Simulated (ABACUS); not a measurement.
MgSe:

```
CELL_PARAMETERS angstrom
4.22147 0.00000 0.00000
-2.11073 3.65590 0.00000
0.00000 0.00000 6.81672
ATOMIC_POSITIONS crystal
Se 0.33333 0.66667 0.37669
Se 0.66667 0.33333 0.87669
Mg 0.33333 0.66667 0.99831
Mg 0.66667 0.33333 0.49831
```

The cell comes from a database or a generator and needn't be the stable form of this composition.

* Program: ABACUS 3.10.1
* Task: single point
* Functional: PBE
* Potentials or basis: PseudoDojo NC SR 0.4.1 PBE standard
* Cutoff: 1184 eV
* Density cutoff: 4735 eV
* Basis: plane waves
* k mesh: 7 × 7 × 4
* Occupations: fermi-dirac, width 0.05 eV
* Spin: no spin polarisation

On this cell: pressure 1.2 GPa; largest force 0.007 eV/Å; band gap on the k mesh 2.65 eV, direct.

The same run follows on a disturbed copy (atoms moved at random, drawn with an rms of 0.05 Å):

```
CELL_PARAMETERS angstrom
4.22147 0.00000 0.00000
-2.11073 3.65590 0.00000
0.00000 0.00000 6.81672
ATOMIC_POSITIONS crystal
Se 0.32686 0.66897 0.37520
Se 0.65941 0.32376 0.87127
Mg 0.32781 0.66311 0.99735
Mg 0.67157 0.34118 0.50094
```

What changes?

The energy moves by +3.7 meV/atom; pressure 1.2 GPa; largest force 0.359 eV/Å; band gap on the k mesh 2.66 eV, direct.

Forces on the atoms (eV/Å):
```
Se   0.186  0.089  0.007
Se  -0.027  0.123  0.306
Mg   0.024 -0.098 -0.026
Mg  -0.183 -0.114 -0.287
```

Stress tensor (GPa, compression positive):
```
 0.83  0.33 -0.18
 0.33  0.98 -0.25
-0.18 -0.25  1.85
```

Time and hardware: of two timed runs behind this (PBE single point; inputs of 4 atoms), the shorter needed 24 s of wall time and the longer 90 s, on 4 MPI ranks of AMD EPYC 9R14 (Zen 4). Launch command: `OMP_NUM_THREADS=1 mpirun -np 4 abacus > log`. The hosts were shared with other jobs.
